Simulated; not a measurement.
Runs of the program on EuTiO3. Symmetry: I4/mcm, No. 140, tetragonal system. Conventional cell: a = 5.481 Å, b = 5.481 Å, c = 7.876 Å, α = 90.00°, β = 90.00°, γ = 90.00°. Around Eu (site symmetry -42m) lie 8 O at 2.54 to 2.74 Å. Around Ti (site symmetry 4/m) lie 6 O at 1.97 Å. O (site symmetry m2m) is surrounded by 2 Ti at 1.97 Å. Around O (site symmetry 422) lie 2 Ti at 1.97 Å. The cell is a database's computed one.

| spin | fixed moment (μB) | pressure (GPa) | moment (μB) | largest force (eV/Å) |
| --- | --- | --- | --- | --- |
| collinear, ferromagnetic start | 8.0 | -4.8 | 8.00 | 0.50 |
| collinear, ferromagnetic start | 24.0 | 26.5 | 24.00 | (c) |
| collinear, ferromagnetic start | 4.0 | -4.7 | 4.00 | 0.33 |
| collinear, ferromagnetic start | 32.0 | 60.5 | 32.00 | 0.45 |
| collinear, ferromagnetic start | 20.0 | 13.6 | 20.00 | 0.20 |
| collinear, program default start | 0.0 | (a) | 0.00 | 0.32 |
| collinear, ferromagnetic start | 16.0 | 1.4 | 16.00 | 0.01 |
| collinear, ferromagnetic start | 12.0 | -3.8 | 12.00 | (b) |

Alike in all rows: task single point; level PBEsol; potentials or basis built-in PAW; cell as given; k mesh 6 × 6 × 6; cutoff (eV) 420; smearing fermi-dirac 0.05 eV.

Question: Fill in the values left out.

Answer: (a) -7.4; (b) 0.28; (c) 0.47.

Caveats: the total moment is fixed, so each spin has its own Fermi level; the PAW data sets come from PBE, with cores solved anew for the run's functional, which leaves a small shift of forces and pressure; the thresholds are loose for stress; the starting moments weren't kept (some runs); the pressure on the cell as given is tens of GPa (some runs).

Timing: 8 timed runs behind this (PBEsol single point; inputs of 10 atoms) needed 18 to 50 s of wall time each (median 20 s), on 4 threads of Arm Neoverse V1. Launch command: `dft run input.yaml --threads 4 --pin off --max-ram 11264MiB --backend cpu --events-out ev --progress --plain --runs-dir out`. The hosts were shared, and the program was a development build.
